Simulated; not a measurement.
**Ba3Nb2ZnO9: field gradients at two levels of theory**

Cell: a Materials Project structure (computed, not necessarily an observed phase), taken as it stands.

Space group P-3m1 (No. 164); a = 5.8714, c = 7.2118 Å, γ = 120.00°.

| site | Wyckoff | site symmetry | x | y | z |
| --- | --- | --- | --- | --- | --- |
| Ba1 | 2d | 3m. | 0.6667 | 0.3333 | 0.3345 |
| Ba3 | 1a | -3m. | 0.0000 | 0.0000 | 0.0000 |
| Nb | 2d | 3m. | 0.3333 | 0.6667 | 0.1773 |
| Zn | 1b | -3m. | 0.0000 | 0.0000 | 0.5000 |
| O7 | 6i | .m. | 0.8280 | 0.1720 | 0.6755 |
| O13 | 3e | .2/m. | 0.5000 | 0.0000 | 0.0000 |

One atom of each set is listed.

First run. Level of theory: DFT, PBE, plane waves and PAW, scalar-relativistic, 420 eV cutoff, Γ-centred 5×5×3 k-points, Fermi–Dirac smearing 0.02 eV.

```tsv
site	V_zz (10²¹ V/m²)	η
Ba1	0.45	0.00
Ba3	-0.43	0.00
Nb	0.90	0.00
Zn	-0.39	0.00
O7	1.98	0.01
O13	2.11	0.06
```

Second run. The same atoms and settings, except that the functional is r2SCAN and the cutoff is 500 eV.

Problem. What does the second run give?

Solution. 

| site | V_zz | η | change of V_zz |
| --- | --- | --- | --- |
| Ba1 | 0.51 | 0.00 | +0.06 |
| Ba3 | -0.46 | 0.00 | -0.03 |
| Nb | 0.87 | 0.00 | -0.03 |
| Zn | -0.39 | 0.00 | 0.00 |
| O7 | 2.10 | 0.00 | +0.12 |
| O13 | 2.33 | 0.06 | +0.22 |

The largest change of V_zz is on O13, from 2.11 to 2.33. In per cent, |V_zz| changes by -4 on Nb, +6 to +11 on O (all sites that start above 0.5).

Without spin–orbit coupling (the program notes it for Ba and Nb) the gradients can shift by some per cent, and by up to a factor of two, as the program warns.
For the first run: The largest force is 0.5 eV/Å, so the atoms aren't at the calculated equilibrium and relaxing them would move these values.
For the second run: At this cell the r2SCAN pressure is -7 GPa, so with r2SCAN the cell would shrink if it were relaxed. The entry's cell may itself be off. The largest force is 0.6 eV/Å, so the atoms aren't at the calculated equilibrium and relaxing them would move these values. With these PAW files V_zz is typically within 2 to 3 % of all-electron values, but misses above 10 % occur on Zn.

Of two timed runs behind this (inputs of 15 atoms), the shorter took 30 s of wall time and the longer 56 s, on one thread of Arm Neoverse V1. Launch command: `dft run input.yaml --threads 1 --pin off --max-ram 2560MiB --backend cpu --events-out ev --progress --plain --runs-dir out`. The hosts were shared, so the times are rough. The program was a development build.
